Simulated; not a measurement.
# A series in volume scale on Sb

All results are calculated. Free energy against uniform scaling of the volume at fixed shape and fractions; periodic cell, basis, potentials, k mesh and filling as listed.

The cell before it is scaled or strained (space group Im-3m, No. 229):
```
cell vectors (Å)
  -1.7250     1.7250     1.7250
   1.7250    -1.7250     1.7250
   1.7250     1.7250    -1.7250
atoms (fractions of the cell vectors)
Sb  0.00000  0.00000  0.00000
```

Settings of every row: functional PBE; dispersion none; potentials all-electron LAPW; k mesh 12x12x12; k shift 0x0x0; occupations fermi dirac; smearing width 0.05 eV; spin none.

Limits: coarse k mesh, up to 40 meV an atom off; minimum outside the range.

```
row  volume scale  V (Å³/atom)  energy above lowest point (meV/atom)
  1          0.94         19.3                                 514.1
  2          0.96       19.711                                 402.7
  3          0.98       20.121                                     ?
  4             1       20.532                                 213.7
  5          1.02       20.942                                   134
  6          1.04       21.353                                    63
  7          1.06       21.764                                     0
```

Question: what energy above lowest point should row 3 give?

Worked fit of energy above lowest point. Take u = (V_r/V)^(2/3) − 1 with V_r = 20.737 Å³ an atom, which is twice the finite (Eulerian) strain; such expansions in the strain, on which the Birch-Murnaghan equation of state is built, carry the rest volume and the bulk modulus. The shown rows have u = 0.04904, 0.03441, 0.00665, -0.00654, -0.01933, -0.03171. Least squares give energy above lowest point = 172.71 + 6036.8 × u + 18711 × u² + 2956 × u³ meV/atom; a parabola predicts inner rows, each left out in turn, worse (root mean square 0.063 against 0.036 meV/atom). All shown rows lie on it to the printed digit. The withheld row has u = 0.02031, so the fit gives 172.71 + 6036.8 × (0.02031) + 18711 × (0.02031)² + 2956 × (0.02031)³ = 303.1 meV/atom.

The calculation gave 302.9 meV/atom. The fit lies 0.2 meV/atom (0.039 % of the column's range) above it; its largest miss of a shown row is 0.0 meV/atom.

Timing: 7 timed runs behind this needed 5 to 6.1 s of wall time each (median 6 s), on one thread of Arm Neoverse V1. The hosts were shared, and the program was a development build.
